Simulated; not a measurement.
Crystal: EuN.

```
Eu N
1.0
     0.00000    2.50700    2.50700
     2.50700    0.00000    2.50700
     2.50700    2.50700    0.00000
Eu N
1 1
Direct
  0.00000 0.00000 0.00000
  0.50000 0.50000 0.50000
```

Base run:

* Program: an electronic-structure code
* Functional: PBE
* Potentials or basis: built-in PAW
* Cutoff: 420 eV (not typed: the program's choice for these potentials)
* k mesh: 8 × 8 × 8
* Occupations: fermi-dirac, width 0.05 eV
* Spin: collinear spin, ferromagnetic start
* Starting moments: [10.5, 0.0] μB
* Fixed moment: 10.5 μB

Its results: pressure 31.9 GPa; site moments Eu +7.08; N +1.98 μB.

Question: The run is repeated on the same cell with these changes: fixed moment from 10.5 μB to 8.8 μB; moments at the start from [10.5, 0.0] to [8.8, 0.0]. What comes out?

Answer: Pressure 12.6 GPa; site moments Eu +6.81; N +1.12 μB.

Caveats: the total moment is fixed, so each spin has its own Fermi level; a cell with one magnetic atom can't hold antiferromagnetic order, which such compounds often take; the thresholds are loose for stress; the pressure on the cell as given is tens of GPa (some runs).

Timing: of two timed runs behind this (PBE single point; inputs of 2 atoms), the shorter needed 1.1 s of wall time and the longer 1.4 s, on 2 threads of Arm Neoverse V2. The hosts were shared with other jobs. The program was a development build.
